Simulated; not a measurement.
# MgRh: energy less free atoms and pressure against volume scale

Periodic Kohn-Sham DFT of a crystal at fixed atoms, scaled to volume_scale times the given cell; pressure positive in compression, energy less spherical unpolarised free atoms, largest_vzz the field gradient of largest size among the nuclei. The results are calculated, by an electronic-structure code.

The cell before it is scaled or strained (space group Pm-3m, No. 221):
```
CELL_PARAMETERS angstrom
3.09920 0.00000 0.00000
0.00000 3.09920 0.00000
0.00000 0.00000 3.09920
ATOMIC_POSITIONS crystal
Mg 0.00000 0.00000 0.00000
Rh 0.50000 0.50000 0.50000
```

Settings of every row: method all-electron LAPW; functional PBE; relativity scalar; k mesh 13x13x13; filling fermi-dirac; smearing width 0.05 eV; basis error target 0.5 meV/atom; nucleus gaussian.

Atom start moment: 0 on all atoms.

| row | volume scale | V (Å³/atom) | energy less free atoms (eV/atom) | pressure (GPa) |
| --- | --- | --- | --- | --- |
| 1 | 0.9405 | 13.998 | -4.7816 | 11.654 |
| 2 | 0.98 | 14.586 | -4.8125 | 5.391 |
| 3 | 1 | 14.884 | -4.82 | 2.696 |
| 4 | 1.02 | 15.182 | -4.8227 | 0.277 |
| 5 | 1.06 | 15.777 | ? | ? |

Question: what energy less free atoms and pressure should row 5 give?

Worked fit of energy less free atoms. Take u = (V_r/V)^(2/3) − 1 with V_r = 14.735 Å³ an atom, which is twice the finite (Eulerian) strain; such expansions in the strain, on which the Birch-Murnaghan equation of state is built, carry the rest volume and the bulk modulus. The shown rows have u = 0.0348, 0.0068, -0.00669, -0.01973. Least squares give energy less free atoms = −4.81688 + 0.555 × u + 13.184 × u² eV/atom; a straight line predicts inner rows, each left out in turn, worse (root mean square 0.006 against 7.5e-06 eV/atom). All shown rows lie on it to the printed digit. The withheld row has u = -0.04453, so the fit gives −4.81688 + 0.555 × (-0.04453) + 13.184 × (-0.04453)² = -4.8155 eV/atom.

The calculation gave -4.8158 eV/atom. The fit lies 0.0003 eV/atom (0.73 % of the column's range) above it; its largest miss of a shown row is 0.0000 eV/atom. This row lies beyond the range of the fit.

Worked fit of pressure. Take u = (V_r/V)^(2/3) − 1 with V_r = 14.735 Å³ an atom, which is twice the finite (Eulerian) strain; such expansions in the strain, on which the Birch-Murnaghan equation of state is built, carry the rest volume and the bulk modulus. The shown rows have u = 0.0348, 0.0068, -0.00669, -0.01973. Least squares give pressure = 4.0064 + 200.102 × u + 564.57 × u² GPa; a straight line predicts inner rows, each left out in turn, worse (root mean square 0.26 against 0.0061 GPa). The rows lie off it by 0.000, -0.002, 0.003, -0.001. The withheld row has u = -0.04453, so the fit gives 4.0064 + 200.102 × (-0.04453) + 564.57 × (-0.04453)² = -3.785 GPa.

The calculation gave -3.845 GPa. The fit lies 0.060 GPa (1.6 % of the value, 0.39 % of the column's range) above it; its largest miss of a shown row is 0.003 GPa. This row lies beyond the range of the fit.

Timing: 5 timed runs behind this (inputs of 2 atoms) took 13 to 19 s of wall time each (median 13 s), on one thread (processor not recorded). The program was a development build.
